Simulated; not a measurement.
Si in its lowest state found on the top face of a (110) slab of SrTiO3 (Pm-3m (No. 221)), 5 planes, outer planes SrTiO (top) and SrTiO (bottom); 1 a cell of 21.41 Å², its atoms last:

```
CELL_PARAMETERS angstrom
3.89112 0.00000 0.00000
0.00000 5.50287 0.00000
0.00000 0.00000 24.50287
ATOMIC_POSITIONS crystal
Sr 0.00000 0.50000 0.34690
Ti 0.50000 0.00000 0.34690
O 0.00000 0.00000 0.34690
O 0.50000 0.75000 0.40304
O 0.50000 0.25000 0.40304
Sr 0.00003 0.00003 0.45640
Ti 0.50000 0.49989 0.45870
O 0.99999 0.50004 0.45827
O 0.49999 0.26420 0.52008
O 0.50000 0.73447 0.52025
Sr 0.99998 0.49945 0.56538
Ti 0.50001 0.99953 0.56813
O 0.00000 0.99978 0.56112
Si 0.00000 0.99939 0.63669
```

Computed with DFT PBEsol, scalar-relativistic, plane waves, PAW. Plane waves to 420 eV, a k mesh through Γ of 7×5×1 on the computed 14-atom cell and Gaussian smearing (0.05 eV); collinear spin. The cell repeats along c with a dipole correction in the vacuum.

The clean top face has a work function of 2.81 eV. Adsorption changes the slab's dipole along +c by Δp = -0.2180 e·Å a cell (-1.05 D an adsorbate).

(1) What change of work function does the Helmholtz equation give?

(2) How does that compare with the calculation?

(3) What does the sign say about the electrons?

Spin polarisation was left out for Sr3Ti3O7 (a zero moment there is imposed), and a magnetic state may lie lower.

Answers

(1) A sheet of dipoles makes a step in an electron's potential energy of −e·Δp/(ε0·A), and e/ε0 = 180.95 eV·Å for Δp in e·Å: −180.95 × (-0.2180)/21.41 = +1.84 eV. This is the change of φ(top) − φ(bottom). If the bottom face is unmoved, φ(top) becomes 4.65 eV.

(2) φ(top) changes by +1.55 eV and φ(bottom) by -0.29 eV, so their difference changes by +1.84 eV. The slab is thin enough for the adsorbate to shift the Fermi level against the bottom face too.

(3) The change of dipole points into the surface (negative end outward), so the work function rises. Electrons gather on the vacuum side. Δp also holds the adsorbate's own dipole and the moves of the surface atoms, so it isn't a charge transfer alone.

Wall time of the runs, where recorded: PBEsol cell relaxation (5 atoms), 21 s on one thread; PBEsol single point, 2.8 min on one thread; PBEsol relaxation (3 runs, 13 to 14 atoms), 1.7 to 8.4 min each on 2 threads. They ran on various AMD EPYC and Intel Xeon processors (where recorded). Launch command of the longest: `dft run input.yaml --threads 2 --pin off --max-ram 5120MiB --backend cpu --events-out ev --progress --plain --runs-dir out`. The times give a sense of scale, and aren't a controlled comparison. Some hosts were shared, and the program was a development build.
